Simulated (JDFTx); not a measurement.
Crystal: HgS.

```
CELL_PARAMETERS angstrom
0.00000 2.92585 2.92585
2.92585 0.00000 2.92585
2.92585 2.92585 0.00000
ATOMIC_POSITIONS crystal
Hg 0.00000 0.00000 0.00000
S 0.75000 0.75000 0.75000
```

Measurements of this composition are mostly on another form, of space group No. 152.

Program: JDFTx 1.7.0 (patched build). Alike in all runs: task single point; no spin polarisation; cell as given; k mesh 8 × 8 × 8; smearing fermi-dirac 0.05 eV.

Problem. Order these runs on this cell by their pressure, lowest first.
A. level LDA; potentials or basis PseudoDojo-SR-LDA-0.4.1-standard; cutoff (eV) 816
B. level PBEsol; potentials or basis PseudoDojo-SR-PBEsol-0.4.1-standard; cutoff (eV) 898
C. level PBE; potentials or basis PseudoDojo-SR-PBE-0.5-standard; cutoff (eV) 898

Solution. A (-1.5 GPa), B (0.7 GPa), C (4.1 GPa).

Wall time of the runs with 2 atoms in the input: LDA single point, 65 s; PBEsol single point, 2 min; PBE single point, 2 min. They ran on one thread of Arm Neoverse V2. Each time covers all that its run computed. The hosts were shared, so the times are rough.
